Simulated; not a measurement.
Space group P4/mmm (No. 123). a = 2.669 Å, b = 2.669 Å, c = 3.221 Å, α = 90.00°, β = 90.00°, γ = 90.00°
```csv
atom,site,symmetry,x,y,z
Zn,1d,4/mmm,0.5000,0.5000,0.5000
Ni,1a,4/mmm,0.0000,0.0000,0.0000
```

Equation of state of this ZnNi structure (not necessarily the ground state), with shape and atoms relaxed at each volume where symmetry leaves them free. It has no gap at any of these volumes. All numbers below come from an electronic-structure code, DFT PBEsol, scalar-relativistic, plane waves, PAW.

Plane waves to 420 eV, a k mesh through Γ of 16×16×14 on the computed 2-atom cell and Gaussian smearing (0.10 eV); no spin polarisation.

```
V (Å³/atom) E − E(largest V) (meV/atom) P (GPa)
     10.779                         4.84    12.37
     11.123                       -14.23     5.63
     11.468                       -20.02    -0.03
     11.812                       -14.68    -4.77
     12.156                         0.00    -8.75
```

**Question.** Fit a third-order Birch–Murnaghan equation to E(V).

**Answer.** V0 = 11.46 Å³/atom, B0 = 173 GPa, B0' = 4.9.

Wall-clock times with 2 atoms in the input, where recorded: PBEsol fixed-volume relaxation (7 runs), 9.3 to 26 s each; PBEsol cell relaxation, 35 s. They ran on one thread of various Arm Neoverse and Intel Xeon processors. The times give a sense of scale, and aren't a controlled comparison. The hosts were shared, and the program was a development build.
